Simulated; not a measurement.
# SrBrF: where the heat goes in a short trajectory

All numbers below come from an electronic-structure code, DFT PBE, scalar-relativistic, plane waves, PAW. The runs took a 420 eV cutoff, a shifted (0.5, 0.5, 0.5 steps) 2×2×2 mesh and Fermi–Dirac smearing (0.1 eV). The mesh is coarse. No spin polarisation.

18 atoms start on the lattice sites below (V = 410.9 Å³, 1.04 times the source cell's; static pressure -0.50 GPa, largest force component 0.09 eV/Å) with velocities drawn for 1200 K; constant energy, at which the real crystal may have melted, fixed cell, 41 steps of 4 fs.

```yaml
crystal:
  lattice:
    - [-4.27951, 4.27951, 0.00000]
    - [0.00000, 0.00000, -7.47873]
    - [-4.27951, -8.55903, 0.00000]
  atoms:
    - { symbol: Sr, position: [0.50000, 0.18490, 0.50000] }
    - { symbol: Sr, position: [0.83333, 0.18490, 0.16667] }
    - { symbol: Sr, position: [0.16667, 0.18490, 0.83333] }
    - { symbol: Sr, position: [0.00000, 0.81510, 0.50000] }
    - { symbol: Sr, position: [0.33333, 0.81510, 0.16667] }
    - { symbol: Sr, position: [0.66667, 0.81510, 0.83333] }
    - { symbol: Br, position: [0.00000, 0.35105, 0.50000] }
    - { symbol: Br, position: [0.33333, 0.35105, 0.16667] }
    - { symbol: Br, position: [0.66667, 0.35105, 0.83333] }
    - { symbol: Br, position: [0.50000, 0.64895, 0.50000] }
    - { symbol: Br, position: [0.83333, 0.64895, 0.16667] }
    - { symbol: Br, position: [0.16667, 0.64895, 0.83333] }
    - { symbol: F, position: [0.16667, 0.00000, 0.33333] }
    - { symbol: F, position: [0.50000, 0.00000, 0.00000] }
    - { symbol: F, position: [0.83333, 0.00000, 0.66667] }
    - { symbol: F, position: [0.33333, 0.00000, 0.66667] }
    - { symbol: F, position: [0.66667, 0.00000, 0.33333] }
    - { symbol: F, position: [0.00000, 0.00000, 0.00000] }
```

```
t (fs) T (K) kinetic energy (meV/atom) potential energy over the first frame (meV/atom) P with the kinetic part (GPa)
   0.0   1200                      146.5                                               0.0                           0.22
  12.0   1090                      133.0                                              13.6                           0.35
  24.0    855                      104.4                                              42.4                           0.83
  36.0    646                       78.8                                              67.9                           1.30
  48.0    491                       60.0                                              86.7                           1.62
  60.0    361                       44.0                                             102.7                           1.77
  72.0    288                       35.2                                             111.6                           1.71
  84.0    305                       37.2                                             109.6                           1.49
  96.0    384                       46.9                                              99.8                           1.25
 108.0    463                       56.5                                              90.2                           1.11
 120.0    498                       60.7                                              86.0                           1.15
 132.0    516                       63.1                                              83.7                           1.24
 144.0    573                       69.9                                              76.8                           1.19
 156.0    640                       78.1                                              68.6                           1.01
```

T counts 3N − 3 degrees of freedom. Means over every step of the second half, not only the rows shown: T = 500 K, kinetic energy 61.0 meV/atom, potential energy 85.7 meV/atom, P = 1.17 GPa.

**Question.** Does the potential energy follow equipartition for harmonic vibrations?

**Answer.** In a harmonic crystal each vibration holds as much potential as kinetic energy on average, here 61.0 meV/atom. The run has 85.7, a ratio of 1.40. All modes start in phase at zero potential energy, and slow ones that pass their first turning point in this window can alone give an excess; anharmonic motion or disorder setting in would add to it. At constant energy a start from the lattice sites hands about half of the kinetic energy to the potential, so T should settle near 600 K. The time step adds a little: a Verlet scheme lowers a mode's mean kinetic energy against its potential energy by the factor 1 − (ωΔt)²/4. So short a run gives a rough mean.

**Question.** Split the rise of pressure into the kinetic part and the rest. Can a thermal Grüneisen parameter be estimated?

**Answer.** The program counts the kinetic part as N k_B T/V = 0.30 GPa. The pressure lies 1.68 GPa over the static one in all, so the forces add 1.38 GPa. For a harmonic mode with ω ∝ V^(−γ) and an amplitude that scales with the cell, the forces add (2γ − 2/3)U/V, which needs no equipartition; when U equals the kinetic energy K, this and the kinetic part 2K/(3V) sum to the Mie–Grüneisen γE_th/V. With U = N × 85.7 meV, γ = 1/3 + V ΔP_forces/(2U) = 1.48, for harmonic vibrations a mean over the modes weighted by their potential energy, for uniform scaling of the cell (in a layered or otherwise anisotropic crystal this differs from γ under hydrostatic pressure). Most solids fall between 1 and 3, and tetrahedral, framework and layered ones often lower; anharmonic motion and pressure swings in a cell of 18 atoms make this value uncertain by tenths or more.

Wall-clock times with 18 atoms in the input: PBE single point, 2.5 s; PBE dynamics run, 73 s. They ran on 4 threads (processor not recorded). Launch command: `dft run input.yaml --threads 4 --pin off --max-ram 5120MiB --backend cpu --events-out ev --progress --plain --runs-dir out`. This isn't a like-for-like benchmark. The program was a development build.
